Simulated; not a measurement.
Computed properties of SrGa₄

```
Sr Ga
1.0
    -2.22370    2.22370    5.36500
     2.22370   -2.22370    5.36500
     2.22370    2.22370   -5.36500
Sr Ga
1 4
Direct
  0.00000 0.00000 0.00000
  0.75000 0.25000 0.50000
  0.25000 0.75000 0.50000
  0.38299 0.38299 0.00000
  0.61701 0.61701 0.00000
```

Atoms are numbered in the order listed.

Conventional cell: a = 4.447 Å, b = 4.447 Å, c = 10.730 Å, α = 90.00°, β = 90.00°, γ = 90.00°. Sr (atom 1) is surrounded by 16 Ga at 3.39 to 3.48 Å. Ga (atom 2) has 4 Ga at 2.64 Å as nearest neighbours. Around Ga (atom 4) lie 5 Ga at 2.51 to 2.64 Å.

The cell is a measured one (Crystallography Open Database entry 2206349); the temperature and pressure of the measurement aren't taken into account, and nothing was relaxed.

All numbers are computed: DFT, PBE, all-electron LAPW, scalar-relativistic; DFT, PBE, PAW with the program's default frozen-core files, scalar-relativistic.

For LAPW: a Γ-centred 7×7×9 k mesh, Fermi–Dirac smearing of 0.08 eV, basis error target 0.5 meV/atom, no spin polarisation; this mesh doesn't keep the crystal's whole symmetry, which leaves small spurious terms. PAW takes a cutoff of 420 eV at this cell. The runs share mesh, smearing and spin set-up. Values come from LAPW unless marked.

| Quantity | Value |
| --- | --- |
| Pressure at this cell | 1.45 GPa |
| Band gap | none: bands cross the Fermi level, a metal |
| Stress xx, yy, zz (compression positive) | 1.55, 1.55, 1.26 GPa |
| Largest force | 0.058 eV/Å on Ga4 |
| Density of states at the Fermi level (0.2 eV bin) | 0.68 states/eV per cell |
| Löwdin charges (with 0.25 e of the cell spilling out of the atomic basis, so their sizes and signs hang on that basis) | Sr1 1.85, Ga2 -0.29, Ga4 -0.51 e |
| Bader charges (from the PAW run) | Sr1 +1.31, Ga2 -0.24, Ga4 -0.41 e |
| Volume per atom | 21.22 Å³ |

Of two timed runs behind this (inputs of 5 atoms), the shorter needed 53 s of wall time and the longer 2.9 min, on 2 threads (processor not recorded). The program was a development build.
